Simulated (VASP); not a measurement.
Crystal: TiMo.

```
Mo Ti
1.0
     1.59357   -2.36042    0.00000
     1.59357    2.36042    0.00000
     0.00000    0.00000    4.25072
Mo Ti
1 1
Direct
  0.00000 0.00000 0.00000
  0.50000 0.50000 0.50000
```

The cell comes from a database or a generator and needn't be the stable form of this composition.

| Item | Value |
| --- | --- |
| Program | VASP 6.6.1 |
| Task | relaxation of cell and atoms |
| Functional | PBEsol |
| Potentials or basis | VASP PAW PBE potentials, release 64 (Mo_sv, Ti_sv) |
| Cutoff | 600 eV |
| k mesh | 8 × 8 × 6 |
| Occupations | fermi-dirac, width 0.05 eV |
| Spin | no spin polarisation |

At the start: pressure -6.8 GPa; volume 15.99 Å³/atom.

Q: How do energy, volume and symmetry change on relaxing?

A: Over 7 steps the energy falls by 14.7 meV/atom and the volume is 15.37 Å³/atom (-3.9 %); space group Cmmm (No. 65, to 0.05 Å).

Step by step:
```tsv
step	energy change (eV)	largest force (eV/Å)	pressure (GPa)	volume (Å³)
1	0.0000	0.0000	-6.84	31.98
2	0.0429	0.0000	13.20	28.92
3	-0.0279	0.0000	0.00	30.76
4	-0.0279	0.0000	0.14	30.74
5	-0.0292	0.0000	0.07	30.74
6	-0.0293	0.0000	0.05	30.75
7	-0.0293	0.0000	0.05	30.75
```

Final structure:
```xyz
2
Lattice="1.5597 -2.3253 0.0000 1.5597 2.3253 0.0000 0.0000 0.0000 4.2386" Properties=species:S:1:pos:R:3 pbc="T T T"
Mo    3.1194    0.0000    0.0000
Ti    1.5597    0.0000    2.1193
```

Caveat: the PAW data sets were made with another functional, which shifts forces and pressure a little.

Cost: the PBEsol cell relaxation behind this (2 atoms in its input) took 4.6 min (wall time) on one MPI rank of Intel Xeon Platinum 8488C (Sapphire Rapids). Launch command: `mpirun -np 1 vasp_std > vasp.out`. The host was shared, so the time is rough.
